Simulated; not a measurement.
Trial structures of WCl4: starts and ends

Theory: DFT PBE, scalar-relativistic, plane waves, PAW. All cells share a 420 eV cutoff and Γ-centred k meshes spaced at most about 0.3 Å⁻¹ (about 0.25 or finer for metals, 2π included). Collinear spin in cells that started with moments and kept them past the coarse steps, no spin elsewhere.

Each guess was relaxed in cell and atoms at zero pressure, within the symmetry of its start. Temperature and zero-point effects are left out. Coordination counts Cl atoms around W (those within 1.25 times the shortest such distance or 1.15 times the sum of covalent radii; a plus sign parts nearer from farther groups).

```json
{"guess": "1", "made from": "random cell", "start group": "P31m", "V start (Å³/atom)": "26.7", "end group": "?", "V end (Å³/atom)": "?", "coordination at the end": "?", "gap on mesh (eV)": "?", "largest moment (μB)": "?", "E over the lowest end (meV/atom)": "?"}
{"guess": "2", "made from": "a Materials Project cell", "start group": "C2/m", "V start (Å³/atom)": "24.7", "end group": "C2/m", "V end (Å³/atom)": "29.5", "coordination at the end": "W 6", "gap on mesh (eV)": "0.34", "largest moment (μB)": "-", "E over the lowest end (meV/atom)": "0"}
{"guess": "3", "made from": "random cell", "start group": "P6/mmm", "V start (Å³/atom)": "29.7", "end group": "P6/mmm", "V end (Å³/atom)": "25.0", "coordination at the end": "W 2+6", "gap on mesh (eV)": "0", "largest moment (μB)": "1.0", "E over the lowest end (meV/atom)": "1123"}
{"guess": "4", "made from": "random cell", "start group": "Pm-3m", "V start (Å³/atom)": "31.4", "end group": "Pm-3m", "V end (Å³/atom)": "21.1", "coordination at the end": "W 6", "gap on mesh (eV)": "0", "largest moment (μB)": "-", "E over the lowest end (meV/atom)": "696"}
```

Guess 1 as it starts:

```
CELL_PARAMETERS angstrom
4.11600 0.00000 0.00000
-2.05800 3.56456 0.00000
0.00000 0.00000 9.09718
ATOMIC_POSITIONS crystal
W 0.00000 0.00000 0.35989
Cl 0.49434 0.00000 0.34314
Cl 0.00000 0.49434 0.34314
Cl 0.50566 0.50566 0.34314
Cl 0.00000 0.00000 0.62022
```

**Question.** Predict the end of this guess and its energy over the lowest end.

**Answer.** It ends in space group P31m (No. 157), with a = 6.885 Å, c = 6.658 Å, 54.7 Å³/atom and no gap, without spin. It lies 0.30 eV/atom over the lowest end, above guess 2 and below guess 4. Counting Cl atoms around W, this end has W 4 and the lowest (guess 2) has W 6.

```cif
data_structure
_symmetry_space_group_name_H-M 'P31m'
_symmetry_Int_Tables_number 157
_cell_length_a 6.8852
_cell_length_b 6.8852
_cell_length_c 6.6576
_cell_angle_alpha 90.000
_cell_angle_beta 90.000
_cell_angle_gamma 120.000
_cell_volume 273.32
loop_
_atom_site_label
_atom_site_type_symbol
_atom_site_symmetry_multiplicity
_atom_site_Wyckoff_symbol
_atom_site_fract_x
_atom_site_fract_y
_atom_site_fract_z
_atom_site_occupancy
W1 W 1 a 0.00000 0.00000 0.40322 1
Cl1 Cl 3 c 0.30592 0.00000 0.28881 1
Cl2 Cl 1 a 0.00000 0.00000 0.73989 1
```

The zero of energy is the elements' standard structures at the same level (Cl₂ as a molecule); no fitted shifts are applied.

**Question.** Is the lowest end bound against the elements?

**Answer.** Yes: its formation energy is −0.892 eV/atom. Whether it is stable depends on the other phases of the system, which aren't compared here.

Weakly bound directions are ill-defined at this level, which has no dispersion term (C2/m, P31m), and this can change margins and order among such cells. These runs have no spin–orbit coupling, which can matter for W. Kohn–Sham gaps at this level usually fall short of measured ones. A magnetic state wasn't ruled out in cells without spin, among them P31m, Pm-3m. Another magnetic order may lie lower. Cells relaxed within their symmetry can be saddle points. Some types were kept out of the candidates beforehand, so the set may lack a known form.

Cost: 4 of the runs behind this (PBE cell relaxation; inputs of 5 to 10 atoms) needed 10 s to 2.5 min of wall time each, on one thread of Intel Xeon 6975P-C (Granite Rapids). Launch command: `dft run input.yaml --threads 1 --pin off --max-ram 2560MiB --backend cpu --events-out ev --progress --plain --runs-dir out`. The hosts were shared, so the times are rough. The program was a development build.
